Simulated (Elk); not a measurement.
## Deep levels in CuI

```
CELL_PARAMETERS angstrom
2.20742 1.27445 6.83777
-2.20742 1.27445 6.83777
0.00000 -2.54890 6.83777
ATOMIC_POSITIONS crystal
Cu 0.12298 0.12298 0.12298
Cu 0.87701 0.87701 0.87701
I 0.00000 0.00000 0.00000
I 0.50000 0.50000 0.50000
```

Atom numbers follow the list: Cu1, Cu2, I3, I4.

Structure from Materials Project entry mp-23306 (possibly hypothetical), not relaxed further.

Theory: DFT, PBE, all-electron APW+lo, Dirac cores, scalar-relativistic bands (Elk 11.2.3 with local patches).

The runs use a Γ-centred 8×8×8 k mesh, Fermi–Dirac smearing of 0.0816 eV, R·Kmax = 8 on the mean sphere radius, lmax = 10, no spin polarisation; no run of a second program bears this one out, and levels, gaps and moments can depend on Elk's basis and start.

Levels are Kohn–Sham eigenvalues in eV below the Fermi level. Cores are solved by the Dirac equation on point nuclei, without Breit or QED terms; the bands are scalar-relativistic. These are initial-state values: measured binding energies are usually larger (except deep s levels of the heaviest atoms), while splittings and shifts carry over better.

Cu1 (sphere radius 2.10 bohr, 27.53 e inside): 1s 8846.5, 2s 1059.68, 2p1/2 927.96, 2p3/2 907.47, 3s 112.06
I4 (sphere radius 2.28 bohr, 49.86 e inside): 1s 32957.4, 2s 5087.2, 2p1/2 4772.7, 2p3/2 4473.9, 3s 1023.82, 3p1/2 893.81, 3p3/2 837.58, 3d3/2 608.63, 3d5/2 596.80, 4s 176.66, 4p1/2 131.30, 4p3/2 120.36

Task: List the core levels of I3.

Result: 1s 32955.2, 2s 5085.0, 2p1/2 4770.4, 2p3/2 4471.7, 3s 1021.60, 3p1/2 891.59, 3p3/2 835.37, 3d3/2 606.41, 3d5/2 594.59, 4s 174.46, 4p1/2 129.10, 4p3/2 118.16.

Task: What are the spin–orbit splittings of the core shells of I3?

Result: 2p 298.7 eV, 3p 56.2 eV, 3d 11.8 eV, 4p 10.9 eV.

Shifts from these values (positive: deeper below the Fermi level) under changes of the run:

| change | Cu1 1s (eV) | Cu1 3s (eV) | I3 1s (eV) | I3 4p3/2 (eV) | I4 1s (eV) | I4 4p3/2 (eV) |
| --- | --- | --- | --- | --- | --- | --- |
| volume scaled by 0.96 | +0.13 | +0.15 | +0.08 | +0.09 | +0.09 | +0.10 |
| volume scaled by 0.99 | +0.03 | +0.04 | +0.02 | +0.02 | +0.02 | +0.02 |
| volume scaled by 1.02 | -0.06 | -0.07 | -0.04 | -0.04 | -0.04 | -0.05 |
| volume scaled by 1.06 | -0.17 | -0.20 | -0.10 | -0.11 | -0.12 | -0.14 |
| volume scaled by 0.94 | +0.21 | +0.24 | +0.12 | +0.13 | +0.13 | +0.15 |
| volume scaled by 0.98 | +0.07 | +0.07 | +0.04 | +0.04 | +0.04 | +0.05 |
| volume scaled by 1.01 | -0.03 | -0.04 | -0.02 | -0.02 | -0.02 | -0.02 |
| volume scaled by 1.04 | -0.12 | -0.13 | -0.07 | -0.08 | -0.08 | -0.09 |

Cost: 9 timed runs behind this (inputs of 4 atoms) took 3 to 12 min of wall time each (median 5 min), on one thread of Arm Neoverse N1 or Intel Xeon 6975P-C (Granite Rapids). Launch command: `OMP_NUM_THREADS=1 elk`. The hosts were shared with other jobs, which can slow a run.
